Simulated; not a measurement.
## Does HfPbO3 in Pm-3m form from HfO2 and PbO?

Plane-wave DFT with scalar-relativistic PAW potentials, cutoff 420 eV, Γ-centred meshes chosen by cell and gap, Gaussian smearing with energies taken to zero width. Every cell was relaxed (cell and atoms) in a run of its own, within the symmetry of its start. Functional: PBE.

The ternary relaxed to Pm-3m, 5 atoms in the computed cell, a = 4.166 Å; sites (symmetry × multiplicity) Hf m-3m × 1, Pb m-3m × 1, O 4/mm.m × 3.

Total energies hold large constants for each element; a whole number of eV per atom of each element is taken off below, which cancels in a balanced reaction.

| compound | lowest structure computed | structures tried | V (Å³/atom) | gap on mesh (eV) | E (eV per formula unit, common shift removed) |
| --- | --- | --- | --- | --- | --- |
| HfPbO3 | Pm-3m | 1 | 14.46 | 2.39 | -13.0224 |
| HfO2 | I4_1/amd | 11 | 14.33 | 4.43 | -10.6928 |
| PbO | P4/nmm | 8 | 22.87 | 1.77 | -2.5736 |

Problem. Balance the reaction and work out its energy at 0 K.

Solution. The balance is HfO2 + PbO → HfPbO3. ΔE = 0.244 eV per formula unit, 49 meV/atom, and the volume changes by -18.5 %. This form of the ternary lies above these binaries, so at 0 K it is at best metastable, by at least this much. The ternary is denser, so pressure favours it: ΔE/ΔV with rigid cells gives about 2 GPa, a scale only, since the binaries may first turn into denser forms of their own. Against the elements it is bound by 2.47 eV/atom, 51 times the size of this reaction energy: the binaries together are bound more strongly still, and stability is decided by the small difference. A lower form of a binary that wasn't tried would raise the value, and a lower form of the ternary would lower it. This functional puts HfO2 lowest in I4_1/amd, which isn't its usual phase at room temperature.

Spin-orbit coupling is left out, which matters for the bands of heavy elements. Each cell of PbO holds layers, and where no dispersion correction was added their binding is poorly described. For Tl, Pb and Bi spin-orbit coupling shifts energies too.

Cost: 6 timed runs behind this took 3.5 s to 2 min of wall time each (median 28 s), on one thread of various Arm Neoverse and Intel Xeon processors (where recorded). Launch command of the longest: `dft run input.yaml --threads 1 --pin off --max-ram 2560MiB --backend cpu --events-out ev --progress --plain --runs-dir out`. Some hosts were shared, and the program was a development build.
